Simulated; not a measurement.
# AlAs with an As vacancy, one structure, two calculations

Cell: a supercell of AlAs (zinc blende type, F-43m) built from a structure deposited in the COD, with the ions relaxed around the defect (PBE).

Space group F-43m (No. 216); a = 16.9824 Å.

| site | Wyckoff | site symmetry | x | y | z |
| --- | --- | --- | --- | --- | --- |
| Al1 | 16e | .3m | 0.3979 | 0.1021 | 0.3979 |
| Al3 | 24g | 2.mm | 0.7500 | 0.0839 | 0.7500 |
| Al5 | 48h | ..m | 0.7534 | 0.9175 | 0.5825 |
| Al14 | 4d | -43m | 0.7500 | 0.7500 | 0.7500 |
| Al18 | 16e | .3m | 0.0835 | 0.5835 | 0.9165 |
| As28 | 48h | ..m | 0.6676 | 0.9964 | 0.6676 |
| As31 | 16e | .3m | 0.8330 | 0.8330 | 0.6670 |
| As35 | 16e | .3m | 0.1666 | 0.6666 | 0.8334 |
| As41 | 24f | 2.mm | 0.0000 | 0.6650 | 0.0000 |

One atom of each set is listed; the run and its k-mesh use a cell of 53 atoms with edges of 12.01, 12.01, 12.01 Å.

First run. Computed with an electronic-structure code: DFT, PBE, plane waves and PAW, scalar-relativistic, 420 eV cutoff, Γ-centred 2×2×2 k-points, Fermi–Dirac smearing 0.01 eV, cell charge +3.

```
site  V_zz (10²¹ V/m²)     η
 Al1              8.04  0.00
 Al3              0.61  0.30
 Al5             -0.84  0.75
As28             -4.14  0.55
As31             -0.73  0.00
As35             -0.94  0.00
As41              0.60  0.32
```

Second run. The same atoms and settings, except that the functional is r2SCAN and the cutoff is 500 eV.

Q: What does the second run give?

A: 

```
site   V_zz     η  change of V_zz
 Al1   7.96  0.00           -0.08
 Al3   0.60  0.31           -0.01
 Al5  -0.84  0.75            0.00
As28  -4.36  0.60           -0.22
As31  -0.70  0.00           +0.03
As35  -1.00  0.00           -0.06
As41   0.59  0.22           -0.01
```

The largest change of V_zz is on As28, from -4.14 to -4.36. In per cent, |V_zz| changes by -2 to -1 on Al, -4 to +6 on As (all sites that start above 0.5). Sites with |V_zz| of 0.02 or less aren't listed.

The defect repeats with the cell of 53 atoms, so it feels its images: sites between two images don't show the values beside a lone defect, and zeros or small values of η there can come from the images' arrangement. A uniform background compensates the cell's charge.
For the first run: With a gap of 0.8 eV on this mesh, small gradients can still move by 0.1 × 10²¹ V/m² or more as the k-mesh gets denser.
For the second run: With these PAW files V_zz is typically within 2 to 3 % of all-electron values, but misses above 10 % occur on Al. With a gap of 1.0 eV on this mesh, small gradients can still move by 0.1 × 10²¹ V/m² or more as the k-mesh gets denser.

Time and hardware: of two timed runs behind this (inputs of 53 atoms), the shorter took 74 s of wall time and the longer 3.1 min, on 4 threads of Arm Neoverse V2. Launch command: `dft run input.yaml --threads 4 --pin off --max-ram 8192MiB --backend cpu --events-out ev --progress --plain --runs-dir out`. The hosts were shared, and the program was a development build.
